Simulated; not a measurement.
SnAs: equation of state with PBEsol

Crystal: SnAs.

```
CELL_PARAMETERS angstrom
0.00000 2.84050 2.84050
2.84050 0.00000 2.84050
2.84050 2.84050 0.00000
ATOMIC_POSITIONS crystal
Sn 0.00000 0.00000 0.00000
As 0.50000 0.50000 0.50000
```

```json
{
 "Program": "unnamed code",
 "Task": "equation of state",
 "Functional": "PBEsol",
 "Potentials or basis": "built-in PAW",
 "Cutoff": "420 eV",
 "Density cutoff": "1680 eV",
 "k mesh": "8 × 8 × 8",
 "Occupations": "fermi-dirac, width 0.05 eV",
 "Spin": "no spin polarisation"
}
```

| Property | Result |
| --- | --- |
| Equilibrium volume | 23.34 Å³/atom |
| Bulk modulus | 71 GPa |
| Pressure derivative of the bulk modulus | 4.5 (rough: it moves with the points fitted) |

Energy against volume, from the lowest point:
```
volume (Å³/atom)  energy (meV/atom)
          21.543              35.75
          22.002              19.06
          22.460               7.95
          22.918               1.78
          23.377               0.00
          23.835               2.22
          24.294               8.04
```

All runs of the series together: 8.5 s on 2 threads of Intel(R) Xeon(R) Platinum 8259CL CPU @ 2.50GHz (Skylake/Cascade Lake), on a shared host.

Zero-point motion and thermal expansion aren't in these numbers.
